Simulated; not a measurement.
**KCl: a single-point run**

Aim: a sound single-point run of KCl. The structure is shown as the input types it.

Program: an electronic-structure code. Level of theory: density functional or hybrid calculation with the settings of its input, plane waves (as first typed). These are calculated values, not measurements.

3 further runs of the same task are left out: 3 that didn't finish.

### 1 The starting structure

Symmetry: Pm-3m, No. 221, cubic system. Conventional cell: a = 3.771 Å, b = 3.771 Å, c = 3.771 Å, α = 90.00°, β = 90.00°, γ = 90.00°. K (site symmetry m-3m) has 8 Cl at 3.27 Å as nearest neighbours. Cl (site symmetry m-3m) is surrounded by 8 K at 3.27 Å.

Structure file:

```
CELL_PARAMETERS angstrom
3.77081 0.00000 0.00000
0.00000 3.77081 0.00000
0.00000 0.00000 3.77081
ATOMIC_POSITIONS crystal
K 0.00000 0.00000 0.00000
Cl 0.50000 0.50000 0.50000
```

### 2 The calculation

input.yaml

```yaml
crystal:
  lattice:
    - [3.7708086043, 0.0, 0.0]
    - [0.0, 3.7708086043, 0.0]
    - [0.0, 0.0, 3.7708086043]
  atoms:
    - { symbol: K, position: [0.0, 0.0, 0.0] }
    - { symbol: Cl, position: [0.5, 0.5, 0.5] }
kpoints:
  mp_grid: { grid: [6, 6, 6] }
hamiltonian:
  xc: r2scan
scf:
  occupations: { method: fixed }
  n_extra_bands: 4
  convergence: { dr2_threshold: 0.01 }
  max_iter: 70
output:
  forces: true
  stress: true
  eigenvalues: true
```

On the command line:

```
dft run input.yaml --threads 4 --pin off --max-ram 3686MiB --backend cpu --events-out ev --progress --plain --runs-dir out
```

**Question.** How will this run end, and is anything wrong with its input?

This run ends as converged, with warnings (force scf threshold loose, stress scf threshold loose). Its log warns: «scf.convergence.dr2_threshold = 1e-2 eV is looser than this run's default, which is 1e-7 eV or tighter. The error in the forces grows as the threshold's square root ...»

The threshold asked is loose, but the program put off the close and ended at dr2 = 8.4e-10, so little accuracy was lost here.

The test: delete scf.convergence.dr2_threshold (the default then holds).

Time and hardware: of two timed runs behind this (inputs of 2 atoms), the shorter took 3.1 s of wall time and the longer 3.5 s, on 4 threads (processor not recorded). Of these: r2SCAN single point, 3.1 s. The program was a development build.
